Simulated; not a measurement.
# CoO: how the energy converges with the cutoff

CoO, R-3m, a = 3.011 Å, c = 7.320 Å. This is the compound's rock-salt structure, slightly distorted along a body diagonal. The program: r2SCAN, PAW, cutoff varied, Γ-centred 12×12×12 mesh on 2 atoms, Gaussian smearing 0.02 eV; collinear spin, largest moment 2.6 μB. Single points at one geometry, the cutoff alone changed; ΔE is the energy at zero smearing over the run at 850 eV. The run at 150 eV ended in another magnetic state and is left out. The runs up to 460 eV lie under the cutoff recommended for these PAW datasets.

```
cutoff (eV)  ΔE (meV/atom)
        200       13509.93
        250        2827.55
        300         489.52
        350          63.91
        380          21.23
        460           6.13
        500           4.13
        520           3.33
        600           1.29
        700              ?
```

Problem. Assume ΔE falls exponentially with the cutoff, fit y = ln ΔE against x, the cutoff in eV, to the other rows, and predict the missing value.

Solution. y = 9.511, 7.947, 6.193, 4.157, 3.055, 1.813, 1.418, 1.203, 0.255. Means x = 395.6, y = 3.9502; Σ(Δx)² = 143222, ΣΔxΔy = -3379; the slope is their ratio. y = 13.28 − 0.02359 x, a factor of ten per 98 eV. At 700 eV this gives ΔE = 0.04 meV/atom. The run gave 0.48, a ratio of 0.08. Between neighbouring rows the decay runs from a factor of ten per 57 eV to one per 233 eV, so one exponential is only a rough guide.

Cost: 12 of the runs behind this (r2SCAN single point; inputs of 2 atoms) needed 16 s to 2.3 min of wall time each (median 40 s), on one thread of virtual AMD Turin (Zen 5). Launch command: `dft run input.yaml --threads 1 --pin off --max-ram 2560MiB --backend cpu --events-out ev --progress --plain --runs-dir out`. The hosts were shared, and the program was a development build.
